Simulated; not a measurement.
PtS: band structure with LDA

Crystal: PtS.

```
CELL_PARAMETERS angstrom
3.49446 0.00000 0.00000
0.00000 3.49446 0.00000
0.00000 0.00000 6.11629
ATOMIC_POSITIONS crystal
Pt 0.00000 0.50000 0.00000
Pt 0.50000 0.00000 0.50000
S 0.00000 0.00000 0.25000
S 0.00000 0.00000 0.75000
```

The cell comes from a database or a generator and needn't be the stable form of this composition.

```
Program             : unnamed code
Task                : band structure
Functional          : LDA
Potentials or basis : all-electron LAPW, scalar-relativistic
Cutoff              : 281 eV (chosen from the basis error)
Basis error allowed : 0.002 eV/atom
k mesh              : 8 × 8 × 5
Occupations         : fermi-dirac, width 0.05 eV
Spin                : no spin polarisation
```

| Quantity | Value |
| --- | --- |
| Pressure | -5.9 GPa |
| Band gap on the k mesh | 0.41 eV, direct |
| Band gap along the path | 0.41 eV, direct |

Stress tensor (GPa, compression positive):
```
-5.23  0.00  0.00
 0.00 -5.23  0.00
 0.00  0.00 -7.33
```

Levels at the corners of the path, in eV from the valence-band top:
```tsv
point	band 52	band 53	band 54	band 55	band 56	band 57	band 58	band 59	band 60	band 61
Γ	-2.14	-2.10	-1.89	-1.79	-1.41	3.45	3.45	3.52	5.10	6.95
X	-2.26	-2.07	-0.91	-0.43	-0.30	1.28	2.66	2.78	4.89	7.22
M	-2.27	-2.27	-1.87	0.00	0.00	0.41	1.24	4.24	5.79	5.79
Γ	-2.14	-2.10	-1.89	-1.79	-1.41	3.45	3.45	3.52	5.10	6.95
Z	-2.22	-1.95	-1.95	-0.29	-0.29	1.51	1.51	5.58	5.58	6.45
R	-2.26	-1.95	-1.85	-1.81	-0.52	2.08	3.49	3.74	5.56	5.97
A	-2.33	-1.08	-1.08	-0.20	-0.20	1.67	1.67	3.28	3.28	5.87
Z	-2.22	-1.95	-1.95	-0.29	-0.29	1.51	1.51	5.58	5.58	6.45
```

Run time: 40 s on 2 threads of Arm Neoverse V2 (shared host), peak memory 0.59 GiB.

Caveat: spin-orbit coupling is left out, which moves the levels of the heavy elements.
